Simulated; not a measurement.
MnPt3:

```
CELL_PARAMETERS angstrom
3.90000 0.00000 0.00000
0.00000 3.90000 0.00000
0.00000 0.00000 3.90000
ATOMIC_POSITIONS crystal
Pt 0.50000 0.50000 0.00000
Pt 0.50000 0.00000 0.50000
Pt 0.00000 0.50000 0.50000
Mn 0.00000 0.00000 0.00000
```

Alike in all runs: program unnamed; functional PBEsol; potentials or basis built-in PAW; cutoff 420 eV (not typed: the program's choice for these potentials); k mesh 6 × 6 × 6; occupations fermi-dirac, width 0.05 eV.

**Question.** Only the start or the spin constraint differs. Which run ends lowest in energy?
A. collinear spin, ferromagnetic start of up to 4 μB; fixed moment 4
B. collinear spin, ferromagnetic start of up to 2 μB; fixed moment 2
C. collinear spin, ferromagnetic start of up to 1 μB; fixed moment 1
D. collinear spin, ferromagnetic start of up to 6 μB; fixed moment 6
E. collinear spin, ferromagnetic start of up to 3 μB; fixed moment 3
F. collinear spin, ferromagnetic start of up to 5 μB; fixed moment 5

**Answer.** A.

| start | free energy over the lowest (meV/atom) | net moment (μB) | site or absolute moments (μB) | gap |
| --- | --- | --- | --- | --- |
| collinear spin, program default start; fixed moment 0 | 342.3 | 0.00 | - | - |
| collinear spin, ferromagnetic start of up to 3 μB; fixed moment 3 | 38.2 | 3.00 | Pt -0.20; Mn +3.64 | - |
| collinear spin, ferromagnetic start of up to 6 μB; fixed moment 6 | 107.5 | 6.00 | Pt +0.61; Mn +3.96 | - |
| collinear spin, ferromagnetic start of up to 8 μB; fixed moment 8 | 663.8 | 8.00 | Pt +1.05; Mn +4.27 | - |
| collinear spin, ferromagnetic start of up to 1 μB; fixed moment 1 | 272.0 | 1.00 | Pt -0.29; Mn +1.88 | - |
| collinear spin, ferromagnetic start of up to 5 μB; fixed moment 5 | 16.8 | 5.00 | Pt +0.39; Mn +3.78 | - |
| collinear spin, ferromagnetic start of up to 2 μB; fixed moment 2 | 168.7 | 2.00 | Pt -0.28; Mn +2.87 | - |
| collinear spin, ferromagnetic start of up to 4 μB; fixed moment 4 | 0.0 | 4.00 | Pt +0.08; Mn +3.73 | - |

All polarised runs hold their moment fixed, so the table maps the energy against it. A still lower state may exist.

Caveats: the total moment is fixed, so each spin has its own Fermi level.

Run times: 8 timed runs behind this (PBEsol single point; inputs of 4 atoms) took 4.4 to 15 s of wall time each (median 9.1 s), on 2 threads of Intel Xeon at 2.5 GHz (Skylake/Cascade Lake). Launch command: `dft run input.yaml --threads 2 --pin off --max-ram 5632MiB --backend cpu --events-out ev --progress --plain --runs-dir out`. The hosts were shared, so the times are rough. The program was a development build.
